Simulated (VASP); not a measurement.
Input of a VASP 6.6.1 run:

File INCAR:

```
  ALGO = Normal
  EDIFF = 1E-7
  ENCUT = 520
  GGA = PE
  ISIF = 2
  ISMEAR = -1
  ISPIN = 2
  LASPH = True
  LCHARG = False
  LMAXMIX = 6
  LORBIT = 11
  LREAL = False
  LWAVE = False
  MAGMOM = 5 5 0 0 0
  NBANDS = 37
  NELM = 120
  PREC = Accurate
  SIGMA = 0.05
```

File KPOINTS:

```
k-points
0
Gamma
  8 8 4
```

The input POSCAR:

```
Sm2SO2
1.0
    3.8934000000      0.0000000000      0.0000000000
   -1.9467000000      3.3717833071      0.0000000000
    0.0000000000      0.0000000000      6.7170000000
Sm S O
2 1 2
Direct
    0.6651520000      0.3325520000      0.7128850000
    0.3365420000      0.6735920000      0.2854040000
   -0.0088430000     -0.0122700000      0.0049040000
    0.6773160000      0.3351980000      0.3588130000
    0.3320470000      0.6854140000      0.6438460000
```

Potentials or basis: VASP PAW PBE potentials, release 64 (Sm, S, O).

Run with:

```bash
$ cat potpaw_PBE.64/Sm/POTCAR potpaw_PBE.64/S/POTCAR potpaw_PBE.64/O/POTCAR > POTCAR
$ mpirun -np 1 vasp_std > vasp.out
```

Problem. Predict the net moment.

Solution. 10.00 μB per cell.

Problem. Estimate the site moments.

Solution. Sm +5.02; S -0.16; O -0.12, -0.11 μB.

Problem. What does it give for the pressure?

Solution. 2.3 GPa.

Forces in eV/Å, atoms in the order of the input:
```
Sm  -0.137  0.373  1.040
Sm   0.160 -0.122 -0.828
S    0.023  0.200 -0.169
O   -0.279  0.058  0.870
O    0.233 -0.509 -0.912
```

Caveat: the magnetic or orbital state may not be the lowest. The state reached can hang on the start; a lower one may exist.

The PBE single point behind this (5 atoms in its input) took 61 min (wall time) on one MPI rank of Intel Xeon 6975P-C (Granite Rapids). The host was shared with other jobs, which can slow a run.
